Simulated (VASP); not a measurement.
Set up this calculation in VASP 6.6.1, as the native input.

- Task: single point
- Functional: PBE
- Potentials or basis: VASP PAW PBE potentials, release 64 (Al, Ga_d, N)
- Cutoff: 520 eV
- k mesh: 2 × 2 × 2, shifted
- Occupations: fermi-dirac, width 0.02 eV
- Spin: no spin polarisation
- Dipole correction: no
- Further INCAR settings: LREAL = Auto; ALGO = Fast; EDIFF = 1e-06; NBANDS = 56

The structure of Al3GaN4 lies in POSCAR:

```
Al3GaN4
1.0
   -4.4014385300      4.4014385300      0.0000000000
    0.0000000000      4.4014385300     -4.4014385300
   -4.4014385300      0.0000000000     -4.4014385300
Al Ga N
6 2 8
Direct
    0.4958249411      0.0026820777     -0.0030174226
   -0.0028737196      0.5011069642      0.5003544830
    0.4955809300      0.5016448566      0.0049963211
   -0.0046924431      0.0102199542      0.5012739551
    0.0057231289      0.4892520900      0.0016471887
    0.5121581239     -0.0084837036      0.4981661075
    0.5007926352      0.4962436679      0.4998842958
    0.0028515677      0.0082409421     -0.0034334229
    0.6227053908      0.1224200898      0.6222185045
    0.1165380356      0.6223563004      0.1290887050
    0.6225160209      0.6266835220      0.6339243366
    0.1281425371      0.1202723829      0.1347971796
    0.1194361790      0.6147683267      0.6275216571
    0.6198439400      0.1245620031      0.1288326524
    0.6294723830      0.6259017322      0.1164721480
    0.1198904623      0.1276043040      0.6182218567
```

The cell comes from a database or a generator and needn't be the stable form of this composition.

The input as run:

INCAR

```
  PREC = Accurate
  ENCUT = 520
  EDIFF = 1E-6
  ISMEAR = -1
  SIGMA = 0.02
  LREAL = Auto
  LASPH = True
  NELM = 100
  ALGO = Fast
  ISIF = 2
  LWAVE = False
  LCHARG = False
  GGA = PE
  NBANDS = 56
```

KPOINTS

```
Automatic mesh
0
Gamma
  2 2 2
  0.5 0.5 0.5
```

Potentials or basis: VASP PAW PBE potentials, release 64 (Al, Ga_d, N).

Launch:

```sh
$ cat potpaw_PBE.64/Al/POTCAR potpaw_PBE.64/Ga_d/POTCAR potpaw_PBE.64/N/POTCAR > POTCAR
$ mpirun -np 1 vasp_std > vasp.out
```

It gave:

* Pressure: 5.4 GPa
* Largest force: 1.740 eV/Å
* Band gap on the k mesh: 3.94 eV

Caveat: the k mesh is coarse (spacing up to 0.62 Å⁻¹), so the values aren't converged; forces of over 1 eV/Å show positions far from the minimum, so gaps and moduli don't describe the material at rest.

It took 4.1 min on 1 thread of Intel(R) Xeon(R) Platinum 8488C (Sapphire Rapids), on a shared host, peak memory 0.36 GiB.
